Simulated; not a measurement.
Clean, relaxed (011) surface of ZrS₂, space group P-3m1 (No. 164) (top face towards +c; atoms held fixed, by place in the list: 1, 2, 3, 4, 5, 6, 7, 8):

```xyz
18
Lattice="7.2700 0.0000 0.0000 -1.8175 6.5315 0.0000 0.0000 0.0000 22.9473" Properties=species:S:1:pos:R:3 pbc="T T T"
S     3.6350    0.2683    8.5000
S     0.0000    0.2683    8.5000
Zr    0.0000    5.0142    8.7154
Zr    3.6350    5.0142    8.7154
S     1.8175    3.2286    8.9308
S     5.4525    3.2286    8.9308
S     3.6350    5.2825   11.2582
S     0.0000    5.2825   11.2582
Zr    1.8175    3.5068   11.4877
Zr    5.4525    3.5068   11.4877
S     3.6350    1.6566   11.6024
S    -0.0001    1.6566   11.6024
S     5.4525    3.6766   13.9886
S     1.8175    3.6766   13.9886
Zr    3.6350    1.7814   14.0477
Zr   -0.0001    1.7814   14.0477
S     5.4525    0.3345   14.8116
S     1.8175    0.3345   14.8116
```

Theory: DFT PBE+D3(BJ), scalar-relativistic, plane waves, PAW. Cutoff 420 eV; k points 4×4×1 on the computed 18-atom cell (Γ-centred); Gaussian smearing, width 0.05 eV; no spin polarisation. A dipole correction removes the field between periodic images along c.

With the adsorbate the run is spin-polarised, so any moments that the slab's own atoms take up count into E_ads.

B (atom) is adsorbed on the top face, one adsorbate per 47.5 Å², and relaxed from 2 starting sites (fractions of a and b). E_ads counts from the clean slab and the free adsorbate (spin-polarised where it has unpaired electrons); negative means bound. Heights count from the highest slab atom after relaxation. Δp counts per cell along +c. Bonded neighbours lie within 1.25 times the sum of covalent radii (1.35 for H) and, on that scale, within 12 % of the closest. With the adsorbate the cell is lengthened along c to keep the vacuum.

| start | ends at | E_ads (eV) | height (Å) | shortest contact | Δp (e·Å) |
| --- | --- | --- | --- | --- | --- |
| top (S) at (0.26, 0.05) | (0.30, 0.20), 3 bonded neighbours (S and Zr), largest slab move 0.6 Å | -3.33 | 0.39 | B–S 1.72 Å | +0.022 |
| hollow (S-S-Zr) at (0.24, 0.30) | (0.34, 0.38), 4 bonded neighbours (S and Zr) | -3.86 | 0.16 | B–S 1.82 Å | -0.014 |

Among the sites tried, the lowest end comes from the hollow (S-S-Zr) at (0.24, 0.30) start; other sites may lie lower.

Each end is the local minimum or symmetric point that its start leads to. The slab is only 5.9 Å thick, so the energies aren't converged with thickness.

Cost: 3 runs of about 2.5 core-hours in all, on Intel Xeon 6975P-C (Granite Rapids) (shared hosts).